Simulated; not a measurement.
## TiPd3 under changes of volume

One of the cells (13.936 Å³/atom); the others are scaled copies at fixed shape and fractional positions:

```
Pd Ti
1.0
     3.82000    0.00000    0.00000
     0.00000    3.82000    0.00000
     0.00000    0.00000    3.82000
Pd Ti
3 1
Direct
  0.50000 0.50000 0.00000
  0.50000 0.00000 0.50000
  0.00000 0.50000 0.50000
  0.00000 0.00000 0.00000
```

```yaml
Program: an electronic-structure code
Functional: PBE
Potentials_or_basis: built-in PAW
Cutoff: "420 eV (not typed: the program's choice for these potentials)"
k_mesh: 7 × 7 × 7
Occupations: fermi-dirac, width 0.05 eV
Spin: no spin polarisation
```

```csv
volume (Å³/atom),energy over the lowest point (meV/atom),pressure (GPa)
13.100,195.84,36.8
13.378,138.09,29.8
13.657,91.89,23.5
13.936,?,?
14.214,29.36,12.9
14.493,10.98,8.4
14.772,0.00,4.4
```

What does the run at 13.936 Å³/atom give?

Energy over the lowest point 56.00 meV/atom; pressure 17.9 GPa.

Worked out: A Birch-Murnaghan fit of order 3 (a polynomial in V^(-2/3)) to the other rows has its minimum at 15.11 Å³/atom, just outside them, with B0 = V·E''(V) = 179 GPa and B' = 5.0. It gives 55.94 meV/atom at 13.936 Å³/atom, against the run's 56.00, and -dE/dV = 17.9 GPa, against 17.9.

Energies are extrapolated to zero smearing.

Run times: 7 timed runs behind this (PBE single point; inputs of 4 atoms) took 1.1 to 1.5 s of wall time each (median 1.1 s), on 2 threads of Arm Neoverse V2. Launch command: `dft run input.yaml --threads 2 --pin off --max-ram 5120MiB --backend cpu --events-out ev --progress --plain --runs-dir out`. The hosts were shared, so the times are rough. The program was a development build.
